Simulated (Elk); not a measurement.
An Elk run on YS with settings drawn from a wide range, so not all are converged; totals and levels move with the basis, and no second program has checked them. Theory: DFT, Wu-Cohen GGA, all-electron APW+lo, Dirac cores, scalar-relativistic bands with second-variational spin-orbit coupling in Elk 11.2.3 with local patches. Elk's input is in atomic units.

Command: `OMP_NUM_THREADS=1 elk` The run took 0.01 s on 1 thread of Intel(R) Xeon(R) Platinum 8488C (Sapphire Rapids), with other jobs on the host, peak memory 0.03 GiB.

```
tasks
  0
  110
  115
  33
  43
  53

xctype
  26

rgkmax
  7

gmaxvr
  12

lmaxapw
  8

lmaxo
  5

lmaxi
  3

nrmtscf
  2.5

nempty
  4

epspot
  1e-07

epsengy
  1e-05

maxscl
  60

swidth
  0.004

stype
  3

lradstp
  4

mixtype
  3

hmaxvr
  6

nxlo
  2

tforce
  .true.

spinorb
  .true.

sppath
  './'

avec
  0.00000000000 5.22036079197 5.22036079197
  5.22036079197 0.00000000000 5.22036079197
  5.22036079197 5.22036079197 0.00000000000

atoms
  2
  'Y.in'
  1
  0.500000000000 0.500000000000 0.500000000000   0.000 0.000 0.000
  'S.in'
  1
  0.000000000000 0.000000000000 0.000000000000   0.000 0.000 0.000

ngridk
  7 7 7

plot3d
  0 0 0
  1 0 0
  0 1 0
  0 0 1
  20 20 20
```

Muffin-tin radii in the species files: Y 2.08, S 1.76 bohr.

The cell is the one relaxed in the Materials Project (mp-1534), not relaxed further here; entries there can be hypothetical.

Problem. What does the run give?

Solution. It refused before any iteration.
```
Error(init0): requested spin-polarised run with spin-unpolarised
 exchange-correlation functional
```
